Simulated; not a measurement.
## TiRh under changes of volume

One of the cells (15.116 Å³/atom); the others are scaled copies at fixed shape and fractional positions:

```
Rh Ti
1.0
     3.11520    0.00000    0.00000
     0.00000    3.11520    0.00000
     0.00000    0.00000    3.11520
Rh Ti
1 1
Cartesian
  0.0000 0.0000 0.0000
  1.5576 1.5576 1.5576
```

The cell comes from a database or a generator and needn't be the stable form of this composition.

```yaml
Program: an electronic-structure code
Functional: r2SCAN
Potentials_or_basis: built-in PAW
Cutoff: "500 eV (not typed: the program's choice for these potentials)"
k_mesh: 9 × 9 × 9
Occupations: fermi-dirac, width 0.05 eV
Spin: no spin polarisation
```

```tsv
volume (Å³/atom)	energy over the lowest point (meV/atom)	pressure (GPa)
14.209	14.22	8.5
14.511	2.77	3.7
14.813	0.00	-0.6
15.116	4.98	-4.5
15.418	16.89	-8.0
15.720	?	?
16.023	58.63	-13.8
```

Q: What does the run at 15.720 Å³/atom give?

A: Energy over the lowest point 34.99 meV/atom; pressure -11.1 GPa.

Worked out: A Birch-Murnaghan fit of order 3 (a polynomial in V^(-2/3)) to the other rows has its minimum at 14.76 Å³/atom with B0 = V·E''(V) = 204 GPa and B' = 4.5. It gives 34.96 meV/atom at 15.720 Å³/atom, against the run's 34.99, and -dE/dV = -11.1 GPa, against -11.1.

Energies are extrapolated to zero smearing.

Caveats: the PAW data sets come from PBE, with cores solved anew for the run's functional, which leaves a small shift of forces and pressure.

Run times: 7 timed runs behind this (r2SCAN single point; inputs of 2 atoms) needed 4.6 to 6 s of wall time each (median 5 s), on 2 threads of Intel Xeon at 2.5 GHz (Skylake/Cascade Lake). Launch command: `dft run input.yaml --threads 2 --pin off --max-ram 5632MiB --backend cpu --events-out ev --progress --plain --runs-dir out`. The hosts were shared with other jobs. The program was a development build.
